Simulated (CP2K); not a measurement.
Runs of CP2K 2026.2 on ZrO2. The typed cell holds 6 atoms: a = 3.596 Å, b = 3.596 Å, c = 5.177 Å, α = 90.00°, β = 90.00°, γ = 90.00°. 

| level | cutoff of the non-local correlation (Ry) | gap on the mesh (eV) | pressure (GPa) | largest force (eV/Å) |
| --- | --- | --- | --- | --- |
| AM05 | - | 3.81 | (b) | (a) |
| r2SCAN | - | 4.36 | 5.8 | - |
| LDA | - | 3.76 | -1.2 | 3.86 |
| OLYP | - | 3.94 | 7.7 | - |
| vdW-DF2 | 300 | 3.84 | 19.8 | 4.23 |
| PBEsol | - | 3.81 | 2.6 | 3.90 |

Alike in all rows: task atomic charges; potentials or basis POTENTIAL_UZH Zr GTH-PBE-q12, O GTH-PBE-q6; DZVP-MOLOPT-PBE-GTH basis; no spin polarisation; cell atom 5 moved 0.30 Å; k mesh 7 × 7 × 5; smearing fermi-dirac 0.05 eV.

Q: Estimate the missing entries.

A: (a) 3.87; (b) 3.2.

Caveats: the potentials were made for another functional, which shifts forces and pressure; an odd mesh through Γ misses points on the zone boundary, where band edges often lie; the basis of atomic orbitals isn't converged, which shifts pressures, moduli and gaps; the forces don't sum to zero, a sign of grid noise (some runs).

A k mesh can miss the band edges, and the runs leave out spin-orbit coupling on Zr.

Runs at the PBE level aren't shown here.

Cost: 6 timed runs behind this (inputs of 6 atoms) needed 2 to 4.7 min of wall time each (median 2.1 min), on one thread of Arm Neoverse V1. Launch command: `OMP_NUM_THREADS=1 cp2k.psmp -i zro2_charges.inp -o zro2_charges.out`. The hosts were shared, so the times are rough.
